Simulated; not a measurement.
What is wrong with this input? (Ga2AsP)

The input below was meant for crystalline Ga2AsP, with PBE, plane waves and PAW.

```yaml
crystal:
  lattice:
    - [3.7135201228, 2.1440018425, 12.1268779114]
    - [-3.7135201228, 2.1440018425, 12.1268779114]
    - [0.0, -4.2880036851, 12.1268779113]
  atoms:
    - { symbol: Ga, position: [0.9975557, 0.9975557, 0.9975557] }
    - { symbol: Ga, position: [0.50249104, 0.50249104, 0.50249104] }
    - { symbol: P, position: [0.62501978, 0.62501978, 0.62501978] }
    - { symbol: As, position: [0.12493347, 0.12493347, 0.12493347] }
basis:
  ecutwfc: 420
kpoints:
  mp_grid: { grid: [3, 3, 3] }
hamiltonian:
  xc: pbe
scf:
  occupations: { method: gaussian, width: 0.1 }
  max_iter: 75
output:
  forces: true
  stress: true
  eigenvalues: true
```

Command:

```bash
dft run input.yaml --threads 1 --pin off --max-ram 2560MiB --backend cpu --events-out ev --progress --plain --runs-dir out
```

The program printed (HF is the Harris–Foulkes energy, dr2 the density residual in eV):

```text
Pseudopotential: Ga, paw, valence charge 13, recommended cutoff 420 eV (normal)
Pseudopotential: P, paw, valence charge 5, recommended cutoff 420 eV (normal)
Pseudopotential: As, paw, valence charge 15, recommended cutoff 420 eV (normal)
Crystal: 4 atoms, lattice volume = 579.310 Å³
Basis set: ecut = 420 eV, 11381 PW (Γ), FFT grids on a1−a3, a2−a3, a3, exchange–correlation on 100×100×180 points (8 copies of the dense FFT grid, shifted against one another)
Bands: 28, of which v1, the nominal top of the filled ones, is band 23 counted from 1 (22 counted from 0)
Symmetry: 6 space group operations
Space group: R3m (ITA 160), of the structure as read, at distance tolerance 8.3e-5 Å
k-points: 6 of 27 (time reversal used)
Initial density: superposition of atomic densities, corrected by the library's trained network
SCF iter   1: HF=-13166.953103 eV  Δρ=1.08e-2  dr2=5.78e0
SCF iter   2: HF=-13166.629450 eV  Δρ=4.16e-3  dr2=3.57e-1
SCF iter   3: HF=-13166.689536 eV  Δρ=5.83e-3  dr2=3.92e-1
SCF iter   4: HF=-13166.645089 eV  Δρ=3.60e-3  dr2=1.62e-1
   ...
SCF iter  12: HF=-13166.645737 eV  Δρ=5.04e-6  dr2=3.63e-7
SCF iter  13: HF=-13166.645737 eV  Δρ=5.63e-6  dr2=2.37e-7
SCF iter  14: F=-13166.645737 eV  HF=-13166.645737 eV  Δρ=1.10e-6  dr2=3.71e-8
SCF 1 converged in 14 iterations: F = -13166.645737 eV  dr2 = 3.71e-8
SCF converged after 14 iterations
Free energy (F): -13166.645737 eV
E sigma→0 (E₀):  -13166.552637 eV
Entropy (-TS):   -0.186199 eV (-46.550 meV/atom)
Fermi energy:    -2.471275 eV
--- Forces (eV/Å), atoms counted from 1 ---
  atom   1  Ga     0.00000000     0.00000000    -0.01705576
  atom   2  Ga     0.00000000    -0.00000000     0.02882955
  atom   3  P      0.00000000     0.00000000    -0.05110651
  atom   4  As     0.00000000    -0.00000000     0.03932666
--- Stress (GPa, compression-positive) ---
       -1.082638       0.000000       0.000000
        0.000000      -1.082638       0.000000
        0.000000       0.000000      -1.099673
  P = ⅓ Tr σ = -1.0883 GPa (-10.883 kbar)
```

Question: The run finished without an error. What is wrong all the same?

Answer: The fault is lattice vectors in bohr read as angstrom. Every length is 1.89 times too long, so the atoms are nearly free. The cure is the vectors in angstrom.

The change to the input (which also takes the mesh and smearing and iteration limit of the reference run):

```diff
 crystal:
   lattice:
-    - [3.7135201228, 2.1440018425, 12.1268779114]
-    - [-3.7135201228, 2.1440018425, 12.1268779114]
-    - [0.0, -4.2880036851, 12.1268779113]
+    - [1.965109438, 1.134556463, 6.4172648725]
+    - [-1.965109438, 1.134556463, 6.4172648725]
+    - [0.0, -2.2691129261, 6.4172648725]
 kpoints:
-  mp_grid: { grid: [3, 3, 3] }
+  mp_grid: { grid: [12, 12, 12] }
 scf:
-  occupations: { method: gaussian, width: 0.1 }
-  max_iter: 75
+  occupations: { method: gaussian, width: 0.02 }
```

Result of the mended run: a pressure of 2.66 GPa, a largest force of 0.038 eV/Å, a gap on the mesh of 1.00 eV. The faulty run's energy lay 3.20 eV per atom higher.

Time of the mended run: 69 s on 1 thread of Arm Neoverse V2 (shared host), peak memory 0.58 GiB.